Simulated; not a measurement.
Settings compared: Rb2PtCl6

Input:

```yaml
crystal:
  lattice:
    - [0.0, 5.00104268, 5.00104268]
    - [5.00104268, 0.0, 5.00104268]
    - [5.00104268, 5.00104268, 0.0]
  atoms:
    - { symbol: Rb, position: [0.25, 0.25, 0.25] }
    - { symbol: Rb, position: [0.75, 0.75, 0.75] }
    - { symbol: Pt, position: [0.0, 0.0, 0.0] }
    - { symbol: Cl, position: [0.76, 0.24, 0.24] }
    - { symbol: Cl, position: [0.24, 0.76, 0.24] }
    - { symbol: Cl, position: [0.24, 0.76, 0.76] }
    - { symbol: Cl, position: [0.76, 0.24, 0.76] }
    - { symbol: Cl, position: [0.24, 0.24, 0.76] }
    - { symbol: Cl, position: [0.76, 0.76, 0.24] }
  symmetry: { tolerance: 0.0003 }
kpoints:
  mp_grid: { grid: [3, 3, 3], shift: [0, 0, 0] }
magnetization:
  spin_polarized: false
scf:
  occupations: { method: fermi_dirac }
hamiltonian:
  pseudopotentials: { kind: paw }
  xc: pbesol
basis:
  ecutwfc: 420
output:
  forces: true
  stress: true
  eigenvalues: true
  write_density: true
  write_potential: true
  elf: true
  volumetric_format: npy
```

Run with:

```bash
dft run input.yaml --threads 1 --pin off --max-ram 2560MiB --backend cpu --events-out ev --progress --plain --runs-dir out
```

Origin of the cell: a database entry, scaled a little.

The smearing width isn't typed, so it takes its default of 0.1 eV.

Output of this run (shortened):

```
SCF iter   1: F=—  HF=-25193.701108 eV  Δρ=4.00e-3  dr2=5.91e-2  defer=3
SCF iter   2: F=—  HF=-25193.692271 eV  Δρ=1.94e-3  dr2=1.15e-2  defer=4
SCF iter   3: F=—  HF=-25193.690625 eV  Δρ=9.16e-4  dr2=2.72e-3  defer=4
SCF iter   4: F=—  HF=-25193.690462 eV  Δρ=2.80e-4  dr2=1.41e-4  defer=4
SCF iter   5: F=—  HF=-25193.690576 eV  Δρ=4.84e-5  dr2=8.85e-6  defer=4
SCF iter   6: F=—  HF=-25193.690375 eV  Δρ=1.66e-5  dr2=9.89e-7  defer=4
SCF iter   7: F=-25193.690377 eV  HF=-25193.690376 eV  Δρ=4.80e-6  dr2=8.14e-8
SCF 1 converged in 7 iterations: F = -25193.690377 eV  dr2 = 8.14e-8
SCF converged after 7 iterations
Free energy (F): -25193.690377 eV
Harris-Foulkes:  -25193.690376 eV  (|F-HF|=2.88e-8)
Internal energy: -25193.689877 eV  (E = F + TS)
E sigma→0 (E₀):  -25193.690127 eV
Entropy (-TS):   -0.000500 eV (-0.056 meV/atom)
Fermi energy:    3.669487 eV
--- Per-component energies (eV) ---
  E_band       = -729.776511
  E_kinetic    = 1977.361511
  E_local      = -6324.918094  (includes V_loc(G=0)·N_el)
  E_nonlocal   = 724.580848
  E_hartree    = 2269.288949
  E_xc         = -1150.032257
  E_vxc        = -1296.950354  (∫ρ·V_xc dr)
  E_paw        = -18303.657984  (= ΣΔE_a)
  E_vpaw       = -348.426234  (= ΣTr[D̂ρ^β])
  E_aug_tail   = 0.000763  (compensation charges beyond the density's cutoff)
  E_ewald      = -4387.318529
  E_core_change = 1.004915  (= ΣΔE_core)
  E_smearing   = -0.000500  (= −TS)
  Σ components = -25193.690377   (vs F -25193.690377, Δ=0.00e0)
--- Forces (eV/Å), atoms counted from 1 ---
  atom   1  Rb     0.000000     0.000000    -0.000000
  atom   2  Rb    -0.000000     0.000000    -0.000000
[… 2 lines left out …]
  atom   5  Cl     0.000000    -0.958119     0.000000
  atom   6  Cl     0.958119     0.000000    -0.000000
  atom   7  Cl    -0.000000     0.958119     0.000000
  atom   8  Cl     0.000000     0.000000    -0.958119
  atom   9  Cl     0.000000     0.000000     0.958119
  max |Σ_I F_I| component: 1.17e-16 eV/Å
--- Stress (GPa, compression-positive) ---
       -3.102370       0.000000      -0.000000
       -0.000000      -3.102370      -0.000000
        0.000000      -0.000000      -3.102370
  P = ⅓ Tr σ = -3.1024 GPa (-31.024 kbar)
```

The same input was run again with these changes:

1. `basis.ecutwfc` 420 → "550 eV"
2. `scf.convergence.dr2_threshold` default → 1.0e-09; `scf.lower_state_search` default → standard; `hamiltonian.hubbard` default → { sites: [{ species: Pt, l: d, u_eff: 3.0 }], double_counting: fll }
3. `basis.xc_grid` default → 2; `hamiltonian.hubbard` default → { sites: [{ species: Pt, l: d, u_eff: 4.0 }], double_counting: fll }
4. `scf.occupations.method` fermi_dirac → tetrahedron

```tsv
run	end	SCF iterations	P (GPa)	max force component (eV/Å)	moment (μB)	ΔE(σ→0) (meV/atom)
base	converged	7	-3.10	0.958	–	0
1	converged	7	-3.10	0.959	–	-0.38
2	converged	11	-3.01	0.919	–	–
3	converged	10	-2.98	0.905	–	–
4	converged	7	-3.10	0.958	–	-0.02
```

Energies are compared only where functional, datasets, charge and starting cell are the same.

Caveats of the base run: no spin-orbit coupling, though heavy elements are present.

Run 4: forces and stress under tetrahedra may miss the slope of the energy.

The base run ran for 4 s on 1 thread of Arm Neoverse V2, on a shared host, peak memory 0.44 GiB, from the program's own first density.
